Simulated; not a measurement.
**TiCo3 under changes of volume**

One of the cells (11.384 Å³/atom); the others are scaled copies at fixed shape and fractional positions:

```
Co Ti
1.0
     3.57100    0.00000    0.00000
     0.00000    3.57100    0.00000
     0.00000    0.00000    3.57100
Co Ti
3 1
Cartesian
  1.7855 1.7855 0.0000
  1.7855 0.0000 1.7855
  0.0000 1.7855 1.7855
  0.0000 0.0000 0.0000
```

* Program: an electronic-structure code
* Functional: PBE
* Potentials or basis: built-in PAW
* Cutoff: 420 eV (not typed: the program's choice for these potentials)
* k mesh: 8 × 8 × 8
* Occupations: fermi-dirac, width 0.05 eV
* Spin: collinear spin, ferromagnetic start
* Starting moments: [2.0, 2.0, 2.0, 1.0] μB

```csv
volume (Å³/atom),energy over the lowest point (meV/atom),pressure (GPa),moment (μB per cell)
10.701,?,?,?
10.929,25.25,10.9,0.53
11.157,16.81,9.8,2.38
11.384,5.26,5.7,2.56
11.612,0.00,1.6,2.63
11.840,0.39,-2.1,2.67
12.067,5.92,-5.5,2.70
```

Q: What does the run at 10.701 Å³/atom give?

A: Energy over the lowest point 44.56 meV/atom; pressure 16.5 GPa; moment 0.36 μB per cell.

The energies don't lie on one smooth curve, so no fit is given. The run at 11.157 Å³/atom lies farthest off, from a change of basis, grid or state.

Energies are extrapolated to zero smearing.

Caveats: the starting moments weren't kept.

Time and hardware: 7 timed runs behind this (PBE single point; inputs of 4 atoms) took 5.7 to 9.2 s of wall time each (median 7 s), on 2 threads of Arm Neoverse V2. Launch command: `dft run input.yaml --threads 2 --pin off --max-ram 5120MiB --backend cpu --events-out ev --progress --plain --runs-dir out`. The hosts were shared with other jobs. The program was a development build.
